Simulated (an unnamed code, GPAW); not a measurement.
# K3ClO with GLLB-SC from a Python script

These are simulated results from GPAW 26.7.0, not measurements. The cell began as a database structure and was relaxed with r2SCAN in plane waves (unnamed code). It may be hypothetical. All runs are without spin polarisation.

The symmetry is Pm-3m (No. 221, cubic); a = 5.138 Å in the conventional setting, 27.13 Å³ an atom. K has 2 O at 2.57 Å and 4 Cl at 3.63–3.64 Å; Cl has 12 K at 3.63–3.64 Å; O has 6 K at 2.57 Å.

GLLB-SC is a model potential. Its fundamental gap is the Kohn-Sham gap plus a derivative discontinuity, which the script evaluates at the band edges among the listed k points. Its total energy isn't variational and serves nothing here.

Input script:

```python
import json
from ase import Atoms
from gpaw import GPAW, PW, FermiDirac

atoms = Atoms(['K', 'K', 'K', 'Cl', 'O'],
              cell=[[5.13809631, 0.0, 0.02044137], [0.0, 5.13822695, 0.0], [-0.02046041, 0.0, 5.13815839]],
              scaled_positions=[[0.014128593, 0.0, 0.500038449], [0.014265579, 0.5, 1.000109182], [0.51444682, 0.0, -0.000112239], [0.514932996, 0.5, 0.499930551], [0.014528012, 0.0, 3.4056e-05]],
              pbc=True)
calc = GPAW(mode=PW(400), xc='GLLBSC', kpts={'size': (4, 4, 4), 'gamma': True},
            occupations=FermiDirac(0.02), maxiter=100, legacy_gpaw=True, txt='gpaw.txt')
atoms.calc = calc
res = {'energy': atoms.get_potential_energy(force_consistent=True)}
res['electrons'] = calc.get_number_of_electrons()
res['k'] = calc.get_ibz_k_points().tolist()
res['levels'] = [calc.get_eigenvalues(kpt=i).tolist() for i in range(len(res['k']))]
points = [[0.0, 0.0, 0.0], [0.0, 0.5, 0.0], [0.0, 0.5, 0.5], [0.0, 0.0, 0.5], [-0.5, 0.0, 0.5], [-0.5, 0.5, 0.5], [-0.5, 0.5, 0.0], [-0.5, 0.0, 0.0]]
bands = calc.fixed_density(kpts=points, symmetry='off', nbands=round(res['electrons']) // 2 + 6, convergence={'bands': -2}, txt='bands.txt')
res['points'] = [bands.get_eigenvalues(kpt=i).tolist() for i in range(len(points))]
homo, lumo = bands.get_homo_lumo()
potential = calc.hamiltonian.xc.response.calculate_discontinuity_potential(homo, lumo)
res['discontinuity'] = bands.hamiltonian.xc.response.calculate_discontinuity(potential)
json.dump(res, open('results.json', 'w'))
print('free energy (eV):', round(res['energy'], 5))
```

Command: `python run.py`.

The log gpaw.txt, trimmed of paths, versions and times, then the last line on the terminal. An iter line gives the energy in eV and the logarithms of the changes of orbitals (plane waves alone) and density (c: converged):

```
___ ___ ___ _ _ _
 |   |   |_  | | | |

 | | | | | . | | | |

 |__ |  _|___|_____|  26.7.0
 |___|_|

Input parameters:
  kpts: {gamma: True,
         size: (4, 4, 4)}
  maxiter: 100
  mode: {ecut: 400.0,
         name: pw}
  occupations: {fixmagmom: False,
                name: fermi-dirac,
                width: 0.02}
  xc: GLLBSC

System changes: positions, numbers, cell, pbc, initial_charges, initial_magmoms

Initialize ...

species:
  K:
    name:    Potassium
    Z:       19.0
    valence: 9
    core:    10
    charge:  0.0  # [|e|]
    compensation charges:
      type: gauss
      rc: 0.35  # [Å]
      lmax: 2
    cutoffs:
      filter: 1.91  # [Å]
      core: 1.27  # [Å]
    projectors
    | kind |    occ | energy [eV] | rcut [Å] |

    |------|--------|-------------|----------|

    |   3s |  2.000 |     -35.517 |    1.122 |

    |   4s |  1.000 |      -3.176 |    1.122 |

    |   3p |  6.000 |     -18.819 |    1.106 |

    |    p |        |       8.392 |    1.106 |

    |    d |        |       0.000 |    0.937 |

    Using partial waves for K as LCAO basis

  Cl:
    name:    Chlorine
    Z:       17.0
    valence: 7
    core:    10
    charge:  0.0  # [|e|]
    compensation charges:
      type: gauss
      rc: 0.25  # [Å]
      lmax: 2
    cutoffs:
      filter: 1.40  # [Å]
      core: 1.49  # [Å]
    projectors
    | kind |    occ | energy [eV] | rcut [Å] |

    |------|--------|-------------|----------|

    |   3s |  2.000 |     -24.525 |    0.794 |

    |   3p |  5.000 |     -12.463 |    0.794 |

    |    s |        |       2.686 |    0.794 |

    |    p |        |      14.748 |    0.794 |

    |    d |        |       0.000 |    0.794 |

    Using partial waves for Cl as LCAO basis

  O:
    name:    Oxygen
    Z:       8.0
    valence: 6
    core:    2
    charge:  0.0  # [|e|]
    compensation charges:
      type: gauss
      rc: 0.21  # [Å]
      lmax: 2
    cutoffs:
      filter: 1.17  # [Å]
      core: 0.83  # [Å]
    projectors
    | kind |    occ | energy [eV] | rcut [Å] |

    |------|--------|-------------|----------|

    |   2s |  2.000 |     -28.986 |    0.688 |

    |   2p |  4.000 |     -13.358 |    0.598 |

    |    s |        |      -1.774 |    0.688 |

    |    p |        |      13.853 |    0.598 |

    |    d |        |       0.000 |    0.619 |

    Using partial waves for O as LCAO basis

Reference energy: -63648.837311  # eV

Spin-paired calculation

Convergence criteria:
 Maximum [total energy] change in last 3 cyles: 0.0005 eV / valence electron
 Maximum integral of absolute [dens]ity change: 0.0001 electrons / valence electron
 Maximum integral of absolute [eigenst]ate change: 4e-08 eV^2 / valence electron
 Maximum number of scf [iter]ations: 100
 (Square brackets indicate name in SCF output, whereas a 'c' in
 the SCF output indicates the quantity has converged.)

Symmetries present (total): 2

  ( 1  0  0)  ( 1  0  0)
  ( 0  1  0)  ( 0 -1  0)
  ( 0  0  1)  ( 0  0  1)

64 k-points: 4 x 4 x 4 Monkhorst-Pack grid + [1/8,1/8,1/8]
30 k-points in the irreducible part of the Brillouin zone
       k-points in crystal coordinates                weights
   0:     0.00000000    0.00000000    0.00000000          1/64
   1:     0.00000000    0.00000000    0.25000000          2/64
   2:     0.00000000    0.00000000    0.50000000          1/64
   3:     0.00000000    0.25000000    0.00000000          2/64
   4:     0.00000000    0.25000000    0.25000000          4/64
   5:     0.00000000    0.25000000    0.50000000          2/64
   6:     0.00000000    0.50000000    0.00000000          1/64
   7:     0.00000000    0.50000000    0.25000000          2/64
   8:     0.00000000    0.50000000    0.50000000          1/64
   9:     0.25000000    0.00000000   -0.25000000          2/64
          ...
  29:     0.50000000    0.50000000    0.50000000          1/64

Wave functions: Plane wave expansion
  Cutoff energy: 400.000 eV
  Number of coefficients (min, max): 2416, 2517
  Pulay-stress correction: 0.000000 eV/Ang^3 (de/decut=0.000000)
  Using FFTW library
  ScaLapack parameters: grid=1x1, blocksize=None
  Wavefunction extrapolation:
    Improved wavefunction reuse through dual PAW basis

Occupation numbers: Fermi-Dirac:
  width: 0.0200  # eV

Eigensolver
   Davidson(niter=2)

Densities:
  Coarse grid: 24*24*24 grid
  Fine grid: 48*48*48 grid
  Total Charge: 0.000000

Density mixing:
  Method: separate
  Backend: msr1
  Linear mixing parameter: 0.05
  old densities: 10
  Width of damping distribution: 1.1
  Damping of long wavelength oscillations: 20

Hamiltonian:
  XC and Coulomb potentials evaluated on a 48*48*48 grid
  Using the GLLBSC Exchange-Correlation functional
  External potential:
    NoExternalPotential

XC parameters: GLLBSC functional being used consists of
  -----------------------------------------------------------------------
  | Weight | Module     | Description                                   |

  -----------------------------------------------------------------------
  |  1.000 | SCREENING  | GGA_X_PBE_SOL with 2 nearest neighbor stencil |

  |  1.000 | RESPONSE   | eps=0.0500 eV                                 |

  |  1.000 | XC         | GGA_C_PBE_SOL with 2 nearest neighbor stencil |

  -----------------------------------------------------------------------

Total number of cores used: 1

Number of atoms: 5
Number of atomic orbitals: 23
Number of bands in calculation: 23
Number of valence electrons: 40
Bands to converge: occupied

... initialized

Initializing position-dependent things.

Density initialized from atomic densities
Creating initial wave functions:
  23 bands from LCAO basis set
Positions:
   0 K      0.062363    0.000000    2.569566    ( 0.0000,  0.0000,  0.0000)
   1 K      0.052835    2.569113    5.139011    ( 0.0000,  0.0000,  0.0000)
   2 K      2.643280    0.000000    0.009939    ( 0.0000,  0.0000,  0.0000)
   3 Cl     2.635547    2.569113    2.579248    ( 0.0000,  0.0000,  0.0000)
   4 O      0.074646    0.000000    0.000472    ( 0.0000,  0.0000,  0.0000)

Unit cell:
           periodic     x           y           z      points  spacing
  1. axis:    yes    5.138096    0.000000    0.020441    24     0.2141
  2. axis:    yes    0.000000    5.138227    0.000000    24     0.2141
  3. axis:    yes   -0.020460    0.000000    5.138158    24     0.2141

  Lengths:   5.138137   5.138227   5.138199
  Angles:   90.000000  90.000210  90.000000

Effective grid spacing dv^(1/3) = 0.2141

iter:   1   -28.288714
iter:   2   -22.636197   -1.04  -1.12
iter:   3   -17.384279   -0.68  -1.17
iter:   4   -16.812505   -1.06  -1.35
iter:   5   -17.358718   -1.25  -1.43
iter:   6   -15.839773   -1.50  -1.70
iter:   7   -16.163757   -2.54  -2.16
iter:   8   -15.756980   -2.08  -2.20
iter:   9   -15.863088   -3.03  -2.46
iter:  10   -15.907365   -3.42  -2.82
iter:  11   -15.884271   -4.62  -3.23
iter:  12   -15.877996   -5.26  -3.59
iter:  13   -15.890523c  -4.93  -3.65
iter:  14   -15.887779c  -6.11  -3.93
iter:  15   -15.885625c  -6.34  -4.27c
iter:  16   -15.885395c  -6.72  -4.47c
iter:  17   -15.886498c  -6.83  -4.44c
iter:  18   -15.886480c  -7.78c -5.02c

Converged after 18 iterations.

Energy contributions relative to reference atoms: (reference = -63648.837311)

Kinetic:        +13.219967
Potential:       -1.107256
External:        +0.000000
XC:             -25.679368
Entropy (-ST):   -0.000000
Local:           -2.319824
SIC:             +0.000000
--------------------------
Free energy:    -15.886480
Extrapolated:   -15.886480

GLLBSC response reference energy: 1.30989 eV (from HOMO)

Showing only first 2 kpts
 Kpt  Band  Eigenvalues  Occupancy
  0    18      1.30783    2.00000
  0    19      1.30979    2.00000
  0    20      4.73849    0.00000
  0    21      6.78095    0.00000

  1    18      1.28587    2.00000
  1    19      1.28778    2.00000
  1    20      5.33369    0.00000
  1    21      7.09690    0.00000

Fermi level: 1.92184

Gap: 3.429 eV
Transition (v -> c):
  (s=0, k=0, n=19, [0.00, 0.00, 0.00]) -> (s=0, k=0, n=20, [0.00, 0.00, 0.00])
No difference between direct/indirect transitions

free energy (eV): -15.88648
```

The gap in the log is over the mesh alone; results.json adds the listed points. GLLB-SC gives a gap of 4.75 eV (3.429 eV Kohn-Sham over the listed points plus 1.323 eV discontinuity). On the same cell, plane-wave PBE (unnamed code, 6×6×6 k points and the special points) gives a gap of 1.03 eV and r2SCAN a gap of 1.43 eV; on shared hosts these took about 31 and 73 core-seconds on the 5-atom cell. Semilocal gaps usually lie below measured ones.
